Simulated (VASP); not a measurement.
**MgS3: equation of state with PBEsol**

Crystal: MgS3.

```
S Mg
1.0
     4.23063    0.00000    0.00000
     0.00000    4.83045    0.00000
     0.00000    0.00000    3.66443
S Mg
3 1
Direct
  0.50000 0.50000 0.65472
  0.00000 0.00000 0.34525
  0.50000 0.00000 0.55686
  0.00000 0.50000 0.10984
```

The cell comes from a database or a generator and needn't be the stable form of this composition.

```yaml
Program: VASP 6.6.1
Task: equation of state
Functional: PBEsol
Potentials_or_basis: VASP PAW PBE potentials, release 64 (S, Mg)
Cutoff: 520 eV
k_mesh: 6 × 6 × 7
Occupations: fermi-dirac, width 0.05 eV
Spin: no spin polarisation
Ladder: free
Further_INCAR_settings: ALGO = Normal; EDIFF = 1e-07; NBANDS = 18
```

- Equilibrium volume: 18.24 Å³/atom
- Bulk modulus at fixed shape and positions: 76 GPa
- Pressure derivative of the bulk modulus: 4.1

Energy against volume, from the lowest point:
```tsv
volume (Å³/atom)	energy (meV/atom)
17.598	5.64
17.973	0.85
18.347	0.00
18.721	2.69
19.096	8.57
19.470	17.33
19.845	28.67
```

All runs of the series together: 2.7 min on 1 thread of Intel(R) Xeon(R) 6975P-C (Granite Rapids) (shared host).

Caveat: the cell was scaled at fixed shape and fractional positions, which overstates the stiffness of a crystal with free parameters, most of all of layers and chains; the PAW data sets were made with another functional, which shifts forces and pressure a little.
